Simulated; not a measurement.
Bulk crystal (TaPbSe$_{2}$) after relaxation:

```cif
data_structure
_symmetry_space_group_name_H-M 'P 1'
_symmetry_Int_Tables_number 1
_cell_length_a 3.4827
_cell_length_b 3.4827
_cell_length_c 9.4952
_cell_angle_alpha 90.000
_cell_angle_beta 90.000
_cell_angle_gamma 120.000
_cell_volume 99.74
loop_
_atom_site_label
_atom_site_type_symbol
_atom_site_fract_x
_atom_site_fract_y
_atom_site_fract_z
_atom_site_occupancy
Ta1 Ta 0.00000 0.00000 0.50000 1
Pb1 Pb 0.66667 0.33333 0.00000 1
Se1 Se 0.66667 0.33333 0.32538 1
Se2 Se 0.66667 0.33333 0.67462 1
```

Miller indices refer to the conventional cell of P-6m2 (No. 187), a = 3.483 Å, b = 3.483 Å, c = 9.495 Å, α = 90.00°, β = 90.00°, γ = 120.00°.

The (001) slab of 8 planes, 15.9 Å thick with 15 Å of vacuum as cut; outer planes Se (top) and Pb (bottom).

Level of theory: DFT PBE, scalar-relativistic, plane waves, PAW. Plane waves to 420 eV, a k mesh through Γ of 12×12×1 on the computed 8-atom cell and Gaussian smearing (0.10 eV); no spin polarisation. A dipole correction removes the field between periodic images along c.

With the atoms at the bulk's places:

```
Surface energy (mean of both faces)   : 0.29 J/m²
Work function                         : 5.26 eV (top), 3.10 eV (bottom)
Dipole of the slab along +c, per cell : -0.13 e·Å
```

(1) What changes when all atoms relax within this surface cell and its symmetry?

Spin-orbit coupling is left out, which matters for the bands of heavy elements. Spin polarisation was left out, and a magnetic state may lie lower. In some of the runs charge leaks into the vacuum, so their work functions can be off.

## Answers

(1) The energy falls by 0.032 J/m² a face, and the largest move is 0.17 Å.

```yaml
Surface_energy_mean_of_both_faces: 0.25 J/m²
Work_function: 5.25 eV (top), 3.00 eV (bottom)
Dipole_of_the_slab_along_+c_per_cell: -0.13 e·Å
```

```json
{"plane (bottom to top)": "1", "atoms": "Pb", "spacing to next, bulk (Å)": "3.090", "relaxed (Å)": "2.899", "change (%)": "-6.2"}
{"plane (bottom to top)": "2", "atoms": "Se", "spacing to next, bulk (Å)": "1.658", "relaxed (Å)": "1.642", "change (%)": "-1.0"}
{"plane (bottom to top)": "3", "atoms": "Ta", "spacing to next, bulk (Å)": "1.658", "relaxed (Å)": "1.666", "change (%)": "+0.5"}
{"plane (bottom to top)": "4", "atoms": "Se", "spacing to next, bulk (Å)": "3.090", "relaxed (Å)": "3.126", "change (%)": "+1.2"}
{"plane (bottom to top)": "5", "atoms": "Pb", "spacing to next, bulk (Å)": "3.090", "relaxed (Å)": "3.052", "change (%)": "-1.2"}
{"plane (bottom to top)": "6", "atoms": "Se", "spacing to next, bulk (Å)": "1.658", "relaxed (Å)": "1.666", "change (%)": "+0.5"}
{"plane (bottom to top)": "7", "atoms": "Ta", "spacing to next, bulk (Å)": "1.658", "relaxed (Å)": "1.655", "change (%)": "-0.2"}
{"plane (bottom to top)": "8", "atoms": "Se", "spacing to next, bulk (Å)": "", "relaxed (Å)": "", "change (%)": ""}
```

Wall-clock times, where recorded: PBE single point (2 runs, 4 to 8 atoms), 11 to 31 s each on one thread (processor not recorded); PBE relaxation (8 atoms), 2.1 min on one thread (processor not recorded); PBE cell relaxation (4 atoms), 3.6 min on one thread of Intel Xeon Platinum 8175M (Skylake/Cascade Lake). Launch command of the longest: `dft run input.yaml --threads 1 --pin off --max-ram 2560MiB --backend cpu --events-out ev --progress --plain --runs-dir out`. This isn't a like-for-like benchmark. Some hosts were shared with other jobs. The program was a development build.
